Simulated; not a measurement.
Runs of the program on TiNi. It takes space group Pm-3m (No. 221, cubic). Conventional cell: a = 2.988 Å, b = 2.988 Å, c = 2.988 Å, α = 90.00°, β = 90.00°, γ = 90.00°. Ni (site symmetry m-3m) has 8 Ti at 2.59 Å as nearest neighbours. Around Ti (site symmetry m-3m) lie 8 Ni at 2.59 Å. The cell comes from a database or a generator and needn't be the stable form of this composition.

```csv
task,level,cell,k mesh,cutoff (eV),gap on the mesh (eV),pressure (GPa),moment (μB),relaxed volume (Å³/atom)
relaxation of cell and atoms,PBEsol+D3(BJ),relaxed,9 × 9 × 9,-,-,0.0,0.00,(a)
relaxation of cell and atoms,BLYP+D3(BJ),relaxed,9 × 9 × 9,-,-,0.0,0.00,(c)
relaxation of cell and atoms,LDA,relaxed,9 × 9 × 9,-,-,0.0,0.00,12.67
relaxation of cell and atoms,revPBE,relaxed,9 × 9 × 9,-,-,0.0,0.00,13.90
relaxation of cell and atoms,RPBE,relaxed,9 × 9 × 9,-,-,0.0,0.00,14.01
phonons,LDA,as given,7 × 7 × 7,296,none,-,0.00,-
relaxation of cell and atoms,RPBE+D4,relaxed,9 × 9 × 9,-,-,0.0,0.00,(b)
relaxation of cell and atoms,RPBE+D3(BJ),relaxed,9 × 9 × 9,-,-,0.0,0.00,11.27
band structure,PBEsol,as given,9 × 9 × 9,279,-,-3.1,0.00,-
phonons,PBEsol,as given,7 × 7 × 7,297,none,-,0.00,-
relaxation of cell and atoms,revPBE+D3(BJ),relaxed,9 × 9 × 9,-,-,0.0,0.00,12.83
relaxation of cell and atoms,BLYP+D4,relaxed,9 × 9 × 9,-,-,0.0,0.00,13.53
```

Alike in all rows: potentials or basis all-electron LAPW, scalar-relativistic; spin collinear, ferromagnetic start; smearing fermi-dirac 0.05 eV; basis error allowed 0.001 eV/atom.

**Question.** Fill in the values left out.

**Answer.** (a) 12.61; (b) 13.45; (c) 12.78.

Caveats: the starting moments weren't kept (some runs); the k mesh is thin for a metal, which can move the energy by tens of meV per atom (some runs); a metal's response needs a denser mesh (some runs); the program listed the state as in doubt (some runs); the volume moved by over 15 % (some runs).

A gap of «none» marks a metal or a gap under the smearing width.

The runs don't all hold the same shells in valence.

Runs at the PBE level aren't shown here.

Time and hardware: 12 timed runs behind this took 20 to 49 s of wall time each (median 29 s), on 2 threads of Arm Neoverse V1 or Arm Neoverse V2. For example: LDA cell relaxation (2 atoms), 20 s; BLYP+D3(BJ) cell relaxation (2 atoms), 27 s; PBEsol phonon run, 27 s; PBEsol+D3(BJ) cell relaxation (2 atoms), 34 s; RPBE cell relaxation (2 atoms), 40 s; revPBE cell relaxation (2 atoms), 49 s. Launch command: `dft run input.yaml --threads 2 --pin off --max-ram 6144MiB --backend cpu --events-out ev --progress --plain --runs-dir out`. This isn't a like-for-like benchmark. The hosts were shared, so the times are rough. The program was a development build.
